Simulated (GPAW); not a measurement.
AgCl (Chlorargyrite):

```
Ag Cl
1.0
     0.00000    2.73500    2.73500
     2.73500    0.00000    2.73500
     2.73500    2.73500    0.00000
Ag Cl
1 1
Direct
  0.00000 0.00000 0.00000
  0.50000 0.50000 0.50000
```

* Program: GPAW 26.7.0
* Task: relaxation of cell and atoms
* Functional: PBEsol
* Dispersion: D3
* Potentials or basis: PAW data sets generated in the run's folder for this functional
* Cutoff: 600 eV
* Basis: pw
* k mesh: 8 × 8 × 8
* Occupations: fermi-dirac, width 0.05 eV
* Spin: no spin polarisation

At the start: pressure -2.5 GPa; volume 20.46 Å³/atom.

How do energy, volume and symmetry change on relaxing?

Over 4 steps the energy falls by 6.3 meV/atom and the volume is 19.62 Å³/atom (-4.1 %); space group Fm-3m (No. 225, to 0.05 Å).

Step by step:
| step | energy change (eV) | largest force (eV/Å) | pressure (GPa) | volume (Å³) |
| --- | --- | --- | --- | --- |
| 1 | 0.0000 | 0.0000 | -2.48 | 40.92 |
| 2 | -0.0038 | 0.0000 | -2.11 | 40.64 |
| 3 | -0.0124 | 0.0000 | 0.18 | 39.13 |
| 4 | -0.0126 | 0.0000 | -0.01 | 39.25 |

Final structure:
```xyz
2
Lattice="0.0000 2.6972 2.6972 2.6972 0.0000 2.6972 2.6972 2.6972 0.0000" Properties=species:S:1:pos:R:3 pbc="T T T"
Ag    0.0000    0.0000    0.0000
Cl    2.6972    2.6972    2.6972
```

Caveat: the real-space grid changes only in steps as the cell moves.

The PBEsol+D3 cell relaxation behind this (2 atoms in its input) needed 78 s on one thread of Intel Xeon Platinum 8259CL (Skylake/Cascade Lake). The host was shared with other jobs, which can slow a run.
